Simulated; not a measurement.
Two inputs for ZnCr2Se4

Cell: an entry of the Crystallography Open Database (COD).

Space group Fd-3m:1 (No. 227); a = 10.4400 Å.

```
site  Wyckoff  site symmetry       x       y       z
  Zn       8a           -43m  0.5000  0.5000  0.0000
  Cr      16d           .-3m  0.1250  0.1250  0.6250
  Se      32e            .3m  0.8849  0.8849  0.3849
```

One atom of each set is listed; the run and its k-mesh use a cell of 14 atoms with edges of 7.38, 7.38, 7.38 Å.

Reference run. All values are calculated (DFT, PBE, plane waves and PAW, scalar-relativistic, collinear spin, 420 eV cutoff, Γ-centred 8×8×8 k-points, Fermi–Dirac smearing 0.05 eV), not measured. Start moments as typed (μB): 3 on each Cr, none on the rest.

Task: The input is changed as follows: `hamiltonian.xc`: pbe → revpbe. What happens to V_zz (10²¹ V/m²) and η?

Result: 

```
site  V_zz reference  η reference  V_zz changed  η changed
  Cr           -1.08         0.00         -1.09       0.00
  Se            7.53         0.00          7.55       0.00
```

No V_zz moves by more than 0.02. Sites without a gradient aren't listed. SCF iterations: 14 and 15.

On the reference run: With no gap above 0.1 eV, as in a metal, the gradients can converge slowly in k. Semilocal functionals can leave a metal where correlation in the d or f shell opens a gap in the real compound, and that would change the values at and beside Cr. All moments are parallel here, as the start or the cell imposes; many such compounds order antiparallel, where fields and spin densities carried over to other atoms largely cancel. The magnetic order is the one that the run reached from its start moments, not necessarily the measured one.

Cost: of two timed runs behind this (inputs of 14 atoms), the shorter needed 59 s of wall time and the longer 60 s, on 4 threads of Intel Xeon Platinum 8488C (Sapphire Rapids). Launch command: `dft run input.yaml --threads 4 --pin off --max-ram 8192MiB --backend cpu --events-out ev --progress --plain --runs-dir out`. The hosts were shared with other jobs. The program was a development build.
